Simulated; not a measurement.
SrRuO3: pressure against volume

SrRuO3, Pm-3m, a = 3.963 Å. The structure is a Materials Project entry; whether it is the stable form wasn't checked. The program: PBE, PAW, 420 eV, Γ-centred 10×10×10 mesh on 5 atoms, Gaussian smearing 0.10 eV; collinear spin, largest moment 0.9 μB. Symmetry fixes shape and atoms, so the cell is only scaled; pressure is positive in compression.

```
V (Å³/atom) P (GPa)
     10.954        ?
     11.328    19.42
     11.701    11.76
     12.075     5.31
     12.448    -0.01
     12.822    -3.77
     13.195    -7.51
     13.693   -11.91
```

Task: Take V0 = 12.448 Å³/atom, count pressures from its P0 = -0.01 GPa, fit the third-order Birch–Murnaghan form to the other rows, and predict the missing pressure.

Result: With the Eulerian strain f = ½[(V0/V)^(2/3) − 1] and y = (P − P0)/[3f(1 + 2f)^(5/2)], the form is the line y = B0 + 1.5 B0 (B0′ − 4) f. Rows (f, y): 0.03244, 170.6; 0.02106, 168.0; 0.01024, 164.6; -0.00977, 134.8; -0.01905, 144.6; -0.03079, 151.0. Means f = 0.0006883, y = 155.60; Σ(Δf)² = 0.003004, ΣΔfΔy = 1.394; the slope is their ratio. y = 155.3 + 464.1 f GPa, so B0 = 155.3 GPa and B0′ = 4 + 2 × (464.1)/(3 × 155.3) = 5.99. At V = 10.954, f = 0.04449, y = 175.95 and P = 29.05 GPa. The run gave 28.61 GPa, so the fit is 0.44 GPa too high, within twice the rms miss on the fitted rows (0.39 GPa). Note that the largest moment runs from 0.64 to 1.28 μB along the series.

The largest moment runs from 0.64 to 1.28 μB along the series, so B0 and B0′ hold the change of the moment too.

Symmetry holds off the tilts and polar distortions that many cubic perovskites undergo.

Wall time of the runs with 5 atoms in the input, where recorded: PBE single point (7 runs), 19 to 24 s each; PBE cell relaxation, 2 min. They ran on one thread (processor not recorded). The times give a sense of scale, and aren't a controlled comparison. The program was a development build.
